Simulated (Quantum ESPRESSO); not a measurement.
TiNi: zone-centre phonons under several settings

```xyz
2
Lattice="2.9881 0.0000 0.0000 0.0000 2.9881 0.0000 0.0000 0.0000 2.9881" Properties=species:S:1:pos:R:3 pbc="T T T"
Ni    0.0000    0.0000    0.0000
Ti    1.4940    1.4940    1.4940
```

The cell comes from a database or a generator and needn't be the stable form of this composition.

All runs used Quantum ESPRESSO 7.5; potentials PseudoDojo 0.4.1 SR PBEsol standard; k mesh 6 × 6 × 6; collinear spin, ferromagnetic start; cutoff 1333 eV; occupations cold, width 0.2 eV.

```tsv
level	geometry	volume (Å³/atom)	pressure (GPa)	lowest optical mode without the field (cm⁻¹)
PBEsol	relaxed at 0 GPa	?	0.0	?
PBEsol	relaxed at 5 GPa	12.76	5.0	226
PBEsol	relaxed at 10 GPa	12.45	10.0	239
PBEsol	relaxed at 20 GPa	11.92	20.0	260
PBEsol	relaxed at 40 GPa	11.13	40.0	294
```

What stands in the row left open?

Volume 13.11 Å³/atom; lowest optical mode without the field 212 cm⁻¹.

Caveats: the mesh is thin for the phonons of a metal; the cell is more than 3 GPa from zero pressure, which shifts response properties (some runs); the volume moved by over 15 % at a fixed basis, so the end points are rough (some runs).

For the row left open. Caveat: the k mesh is coarse; the mesh is thin for the phonons of a metal.

Timing: 5 timed runs behind this (PBEsol phonon) took 3.2 to 4.3 min of wall time each (median 3.9 min), on 4 MPI ranks of AMD EPYC 7R13 (Zen 3). The hosts were shared with other jobs, which can slow a run.
